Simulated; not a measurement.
**MgSe: the effect of functional**

The system is MgSe.

```
Se Mg
1.0
     0.00000    3.02716    3.02716
     3.02716    0.00000    3.02716
     3.02716    3.02716    0.00000
Se Mg
1 1
Direct
  0.75000 0.75000 0.75000
  0.00000 0.00000 0.00000
```

The cell comes from a database or a generator and needn't be the stable form of this composition.

The cell isn't the ideal one: volume scaled by 1.06.

Alike in all runs:

* Program: an electronic-structure code
* Task: single point
* Potentials or basis: all-electron LAPW, scalar-relativistic
* Cutoff: 214 eV (chosen from the basis error)
* Basis error allowed: 0.001 eV/atom
* k mesh: 8 × 8 × 8
* Occupations: fermi-dirac, width 0.05 eV
* Spin: no spin polarisation

| functional | gap on the mesh (eV) | pressure (GPa) |
| --- | --- | --- |
| LDA | 2.16 | -3.8 |
| PBEsol | 2.28 | -2.5 |
| r2SCAN | ? | ? |

What does the run with functional r2SCAN give?

gap on the mesh 3.09 eV; pressure -2.4 GPa.

Runs at the PBE level aren't shown here.

Wall times with 2 atoms in the input: PBEsol single point, 8.4 s; r2SCAN single point, 10 s; LDA single point, 11 s. They ran on one thread of Intel Xeon at 2.7 GHz. This isn't a like-for-like benchmark. The hosts were shared, and the program was a development build.
